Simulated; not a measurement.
## Structure relaxation of AlCr₂B₂

Level of theory: DFT PBE, scalar-relativistic, plane waves, PAW. Cutoff 420 eV, Γ-centred k mesh, Gaussian smearing, no spin polarisation in the final step.

A relaxed cell is given with its space group left out.

```xyz
5
Lattice="1.4611 -5.5253 0.0000 1.4611 5.5253 0.0000 0.0000 0.0000 2.9324" Properties=species:S:1:pos:R:3 pbc="T T T"
Al    1.4611    0.0000    1.4662
Cr    1.4611   -3.8885    0.0000
Cr    1.4611    3.8885    0.0000
B     1.4611   -2.2738    1.4662
B     1.4611    2.2738    1.4662
```

Formation energies are uncorrected and refer to the elements' standard structures at the same level.

Task: What space group does it have?

Result: Cmmm (No. 65). Conventional cell: a = 2.922 Å, b = 11.051 Å, c = 2.932 Å. Al is coordinated by 2 B at 2.27 Å, 8 Cr at 2.64 Å and 4 Al at 2.92–2.93 Å; Cr has 6 B at 2.17–2.18 Å; B has 2 B at 1.76 Å, 6 Cr at 2.17–2.18 Å and 1 Al at 2.27 Å.

Task: What is its formation energy per atom?

Result: -0.46 eV/atom.

Task: Is it a metal?

Result: Yes, bands cross the Fermi level on the 14×14×12 mesh.

The final run used a 14×14×12 mesh on its 5-atom cell and 0.10 eV smearing. The k mesh leaves about 4 meV/atom of noise in metals.

Cost: 3 runs of about 3.9 core-minutes in all, on Arm Neoverse V1 (shared hosts).